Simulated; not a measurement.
## ScGa3: convergence with ecutrho ratio

ScGa3:

```xyz
4
Lattice="4.0950 0.0000 0.0000 0.0000 4.0950 0.0000 0.0000 0.0000 4.0950" Properties=species:S:1:pos:R:3 pbc="T T T"
Ga    2.0475    2.0475    0.0000
Ga    2.0475    0.0000    2.0475
Ga    0.0000    2.0475    2.0475
Sc    0.0000    0.0000    0.0000
```

| Item | Value |
| --- | --- |
| Program | unnamed code |
| Task | convergence study |
| Functional | r2SCAN |
| Potentials or basis | built-in PAW |
| Cutoff | 500 eV |
| Density cutoff | 2000 eV |
| k mesh | 6 × 6 × 6 |
| Occupations | methfessel-paxton, width 0.1 eV |
| Spin | no spin polarisation |

These are the settings of the first run; the series varies ecutrho ratio, with any setting tied to it.

Hardware: 2 threads of Arm Neoverse V2, on a shared host.

```tsv
ecutrho ratio	energy less the tightest run, at zero smearing (meV/atom)	SCF cycles	CPU time (s)	peak memory (GiB)
4	0.00	7	5.6	0.47
5	0.00	7	6.2	0.57
6	0.00	7	6.6	0.66
8	0.00	7	7.7	0.79
10	0.00	7	8.2	0.89
12	0.00	7	9.9	1.1
```

Against the tightest run, the energy stays within 1 meV/atom from 4 on. The tightest run that finished is the yardstick and may itself not be fully converged.
